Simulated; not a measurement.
What a change of settings does to a run on YN

The cell is the one relaxed in the Materials Project (mp-2114), not relaxed further here; entries there can be hypothetical. The listed cell was then made from it by scaling, straining or moving an atom.

First run: DFT, r2SCAN, all-electron LAPW, scalar-relativistic.

Command: `dft run input.yaml --threads 1 --pin off --max-ram 2048MiB --backend cpu --events-out ev --progress --plain --runs-dir out` The run took 35 s on 1 thread of Arm Neoverse V1 (shared host), peak memory 0.48 GiB.

```yaml
crystal:
  lattice:
    - [0.0, 2.4645762412, 2.4645762412]
    - [2.4645762412, 0.0, 2.4645762412]
    - [2.4645762412, 2.4645762412, 0.0]
  atoms:
    - { symbol: "Y", position: [0.0, 0.0, 0.0] }
    - { symbol: "N", position: [0.5, 0.5, 0.5] }
kpoints:
  mp_grid: { grid: [13, 13, 13] }
scf:
  occupations: { method: fermi_dirac, width: 0.08 }
hamiltonian:
  xc: r2scan
  pseudopotentials: { kind: all_electron, lapw: { basis_error: 0.00025 } }
output:
  forces: true
  stress: true
  eigenvalues: true
```

Result: converged; pressure -3.32 GPa; gap on the k mesh 0.64 eV (the mesh can miss the band edges); 10 SCF iterations.

The input is then changed:

```diff
@@ -11,7 +11,9 @@
 scf:
   occupations: { method: fermi_dirac, width: 0.08 }
+  mixing: { preconditioner: kerker }
 hamiltonian:
   xc: r2scan
   pseudopotentials: { kind: all_electron, lapw: { basis_error: 0.00025 } }
+  hubbard: { sites: [{ species: "Y", l: d, u_eff: 8.0 }], double_counting: amf }
 output:
   forces: true
```

Q: What does the second run give?

A: It converged; pressure -3.71 GPa; gap on the k mesh 1.07 eV (the mesh can miss the band edges); 12 SCF iterations.
